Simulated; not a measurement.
Space group Cmcm (No. 63). a = 3.752 Å, b = 10.139 Å, c = 4.050 Å, α = 90.00°, β = 90.00°, γ = 90.00°
| atom | site | symmetry | x | y | z |
| --- | --- | --- | --- | --- | --- |
| Ni | 4c | m2m | 0.5000 | 0.9246 | 0.2500 |
| Bi | 4c | m2m | 0.5000 | 0.6400 | 0.2500 |

Equation of state of this NiBi structure (not necessarily the ground state), with shape and atoms relaxed at each volume where symmetry leaves them free. It has no gap at any of these volumes. Level of theory: DFT PBE, scalar-relativistic, plane waves, PAW.

Plane waves to 420 eV, a k mesh through Γ of 12×12×10 on the computed 4-atom cell and Gaussian smearing (0.10 eV); no spin polarisation.

```csv
V (Å³/atom),E − E(largest V) (meV/atom),P (GPa)
17.525,35.25,10.65
18.103,4.86,6.42
18.681,-11.63,2.91
19.259,-16.63,0.01
19.836,-12.15,-2.36
20.414,0.00,-4.25
```

Q: Fit a third-order Birch–Murnaghan equation to E(V).

A: V0 = 19.26 Å³/atom, B0 = 87 GPa, B0' = 5.5.

Spin-orbit coupling is left out, which matters for the bands of heavy elements.

Cost: 6 runs of about 20 core-minutes in all, on Arm Neoverse V2 (shared hosts).